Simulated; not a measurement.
VRu: do energies and stresses tell the same story?

Level of theory: DFT PBE, scalar-relativistic, plane waves, PAW.

Plane waves to 420 eV, a k mesh through Γ of 14×14×14 on the computed 2-atom cell and Gaussian smearing (0.10 eV); no spin polarisation.

Relaxed cell: Pm-3m, a = 3.005 Å, b = 3.005 Å, c = 3.005 Å, α = 90.00°, β = 90.00°, γ = 90.00°, 2 atoms in the primitive cell. Whether it is the stable form of this composition wasn't checked.

Energies at zero smearing and pressures from the stress tensor, at volumes with shape and atoms relaxed:
```csv
V (Å³/atom),E − E(first) (meV/atom),P (GPa)
11.937,0.00,42.47
12.344,-90.27,29.10
12.750,-149.18,17.75
13.157,-181.52,8.13
13.564,-191.30,-0.03
13.971,-181.97,-6.95
14.378,-156.44,-12.82
14.921,-101.40,-19.25
```

**Question.** Check P = −dE/dV between neighbouring volumes, and get the bulk modulus from the pressures alone.

**Answer.** With 1 eV/Å³ = 160.2 GPa:
```
middle V (Å³/atom)  −ΔE/ΔV (GPa) mean P (GPa)
            12.140        35.540        35.783
            12.547        23.198        23.425
            12.954        12.730        12.943
            13.361         3.854         4.052
            13.768        -3.673        -3.489
            14.175       -10.054        -9.882
            14.649       -16.252       -16.035
```

The two differ by 0.24 GPa at most. The mean of two end pressures misses the average over a step by about ΔV² P″/12, up to 0.18 GPa here; with that taken off 0.09 GPa remains. The stress is the derivative of the free energy, not of the energy at zero smearing, and with free energies 0.00 GPa remains. Around V = 13.564 Å³/atom, the two neighbours give B = −V ΔP/ΔV = 13.564 × 15.08 / 0.814 = 251.4 GPa, against B0 = 250.6 GPa from the Birch–Murnaghan fit of the energies.

A ferromagnetic start lost its moments in a first run, so spin was left out; other magnetic orders weren't tried.

Wall-clock times with 2 atoms in the input, where recorded: PBE fixed-volume relaxation (7 runs), 25 to 34 s each on one thread (processor not recorded); PBE cell relaxation, 46 s on one thread of Arm Neoverse V2; PBE single point, 51 s on one thread (processor not recorded). Each time covers all that its run computed. Some hosts were shared, so the times are rough. The program was a development build.
